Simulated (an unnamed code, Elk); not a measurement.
# Density of states of SrHg

```xyz
2
Lattice="3.9550 0.0000 0.0000 0.0000 3.9550 0.0000 0.0000 0.0000 3.9550" Properties=species:S:1:pos:R:3 pbc="T T T"
Sr    1.9775    1.9775    1.9775
Hg    0.0000    0.0000    0.0000
```

The cell is COD entry 1523313, as deposited and not checked against the literature; nothing was relaxed.

No spin–orbit coupling, which matters for the heavy atoms here.

Computed with DFT, PBE, all-electron APW+lo, Dirac cores, scalar-relativistic bands (Elk 11.2.3 with local patches).

Settings: a Γ-centred 8×8×8 k mesh, Fermi–Dirac smearing of 0.0272 eV, R·Kmax = 8 on the mean sphere radius, lmax = 10, no spin polarisation; local orbitals for empty d or f shells were added to the species files; the unnamed code's LAPW agrees with Elk's plain run of this crystal in finding no gap (where the two part, Elk's levels and gaps are left out).

States per eV and cell, averaged over 0.6 eV, from -7.8 to 6.4 eV, with energies (bin centres) from the Fermi level; empty bins are left out. The partial columns, the largest 5 alone, are parts inside the muffin-tin spheres by angular momentum, or the part between the spheres (interstitial), summed over atoms of an element.

```json
{"E (eV)": "-7.6", "total": "2.42", "Hg d": "2.23", "interstitial": "0.17", "Sr d": "0.00", "Hg p": "0.00", "Hg s": "0.01"}
{"E (eV)": "-7.1", "total": "14.31", "Hg d": "13.40", "interstitial": "0.81", "Sr d": "0.02", "Hg p": "0.00", "Hg s": "0.03"}
{"E (eV)": "-6.5", "total": "0.72", "Hg d": "0.55", "interstitial": "0.09", "Sr d": "0.00", "Hg p": "0.00", "Hg s": "0.06"}
{"E (eV)": "-5.9", "total": "0.35", "Hg d": "0.01", "interstitial": "0.16", "Sr d": "0.00", "Hg p": "0.00", "Hg s": "0.15"}
{"E (eV)": "-5.3", "total": "0.62", "Hg d": "0.02", "interstitial": "0.27", "Sr d": "0.00", "Hg p": "0.01", "Hg s": "0.29"}
{"E (eV)": "-4.8", "total": "1.24", "Hg d": "0.05", "interstitial": "0.48", "Sr d": "0.02", "Hg p": "0.01", "Hg s": "0.63"}
{"E (eV)": "-4.2", "total": "0.84", "Hg d": "0.03", "interstitial": "0.31", "Sr d": "0.03", "Hg p": "0.01", "Hg s": "0.45"}
{"E (eV)": "-3.6", "total": "0.21", "Hg d": "0.00", "interstitial": "0.07", "Sr d": "0.01", "Hg p": "0.00", "Hg s": "0.12"}
{"E (eV)": "-3.0", "total": "0.04", "Hg d": "0.00", "interstitial": "0.01", "Sr d": "0.00", "Hg p": "0.00", "Hg s": "0.03"}
{"E (eV)": "-2.4", "total": "0.04", "Hg d": "0.00", "interstitial": "0.02", "Sr d": "0.00", "Hg p": "0.01", "Hg s": "0.00"}
{"E (eV)": "-1.9", "total": "0.25", "Hg d": "0.00", "interstitial": "0.17", "Sr d": "0.01", "Hg p": "0.05", "Hg s": "0.01"}
{"E (eV)": "-1.3", "total": "0.58", "Hg d": "0.01", "interstitial": "0.37", "Sr d": "0.03", "Hg p": "0.11", "Hg s": "0.02"}
{"E (eV)": "-0.7", "total": "1.62", "Hg d": "0.03", "interstitial": "1.01", "Sr d": "0.14", "Hg p": "0.33", "Hg s": "0.03"}
{"E (eV)": "-0.1", "total": "1.35", "Hg d": "0.03", "interstitial": "0.81", "Sr d": "0.14", "Hg p": "0.28", "Hg s": "0.03"}
{"E (eV)": "0.5", "total": "1.22", "Hg d": "0.03", "interstitial": "0.72", "Sr d": "0.15", "Hg p": "0.25", "Hg s": "0.02"}
{"E (eV)": "1.0", "total": "1.21", "Hg d": "0.04", "interstitial": "0.69", "Sr d": "0.23", "Hg p": "0.20", "Hg s": "0.02"}
{"E (eV)": "1.6", "total": "1.28", "Hg d": "0.04", "interstitial": "0.70", "Sr d": "0.32", "Hg p": "0.14", "Hg s": "0.04"}
{"E (eV)": "2.2", "total": "2.68", "Hg d": "0.06", "interstitial": "1.44", "Sr d": "0.76", "Hg p": "0.26", "Hg s": "0.06"}
{"E (eV)": "2.8", "total": "2.19", "Hg d": "0.04", "interstitial": "1.11", "Sr d": "0.66", "Hg p": "0.28", "Hg s": "0.02"}
{"E (eV)": "3.3", "total": "1.19", "Hg d": "0.04", "interstitial": "0.60", "Sr d": "0.35", "Hg p": "0.14", "Hg s": "0.02"}
{"E (eV)": "3.9", "total": "1.66", "Hg d": "0.08", "interstitial": "0.79", "Sr d": "0.64", "Hg p": "0.07", "Hg s": "0.01"}
{"E (eV)": "4.5", "total": "2.20", "Hg d": "0.11", "interstitial": "0.97", "Sr d": "0.96", "Hg p": "0.05", "Hg s": "0.03"}
{"E (eV)": "5.1", "total": "1.60", "Hg d": "0.05", "interstitial": "0.60", "Sr d": "0.77", "Hg p": "0.03", "Hg s": "0.10"}
{"E (eV)": "5.7", "total": "1.72", "Hg d": "0.03", "interstitial": "0.59", "Sr d": "0.85", "Hg p": "0.05", "Hg s": "0.15"}
{"E (eV)": "6.2", "total": "1.96", "Hg d": "0.03", "interstitial": "0.65", "Sr d": "1.02", "Hg p": "0.13", "Hg s": "0.07"}
```

Task: Which of the resolved shells contributes most within 0.3 eV of the Fermi level?

Result: Hg p, with 21 % of all states there; Sr d follows with 11 %.

Task: Where is the centre of the filled Hg d states between -15 eV and the top of the filled states?

Result: -7.09 eV from the Fermi level.

Wall times with 2 atoms in the input: unnamed code, 11 s on one thread (processor not recorded). The times give a sense of scale. Some hosts were shared, so the times are rough. The unnamed code was a development build.
